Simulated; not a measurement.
Crystal: Ag2S.

```
Ag S
1.0
     0.00000    3.12399    3.12399
     3.12399    0.00000    3.12399
     3.12399    3.12399    0.00000
Ag S
2 1
Direct
  0.25000 0.25000 0.25000
  0.75000 0.75000 0.75000
  0.00000 0.00000 0.00000
```

The cell is a database's computed one.

```yaml
Program: an electronic-structure code
Task: relaxation of cell and atoms
Functional: PBE
Dispersion: D4
Potentials_or_basis: built-in PAW
Cutoff: "420 eV (not typed: the program's choice for these potentials)"
k_mesh: 7 × 7 × 7
Occupations: fermi-dirac, width 0.05 eV
Spin: no spin polarisation
```

At the start: volume 20.33 Å³/atom.

Where does the relaxation end?

It ends after 5 steps and the volume is 19.20 Å³/atom (-5.5 %); space group Fm-3m (No. 225, to 0.05 Å).

Step by step:
```csv
step,energy change (eV),largest force (eV/Å),volume (Å³)
1,0.0000,0.0000,60.98
2,-0.0401,0.0000,56.79
3,-0.0425,0.0000,57.70
4,-0.0426,0.0000,57.60
5,-0.0414,0.0000,57.60
```

Final structure:
```
CELL_PARAMETERS angstrom
0.00000 3.06525 3.06525
3.06525 0.00000 3.06525
3.06525 3.06525 0.00000
ATOMIC_POSITIONS crystal
Ag 0.25000 0.25000 0.25000
Ag 0.75000 0.75000 0.75000
S 0.00000 0.00000 0.00000
```

Caveat: the plane-wave basis is chosen anew once the cell has moved, so the energies of steps on either side of that aren't comparable.

The PBE+D4 cell relaxation behind this (3 atoms in its input) needed 2.2 s on 2 threads of Intel Xeon 6975P-C (Granite Rapids), with a peak memory of 0.37 GiB. The command was `dft run input.yaml --threads 2 --pin off --max-ram 5632MiB --backend cpu --events-out ev --progress --plain --runs-dir out`. The host was shared, and the program was a development build.
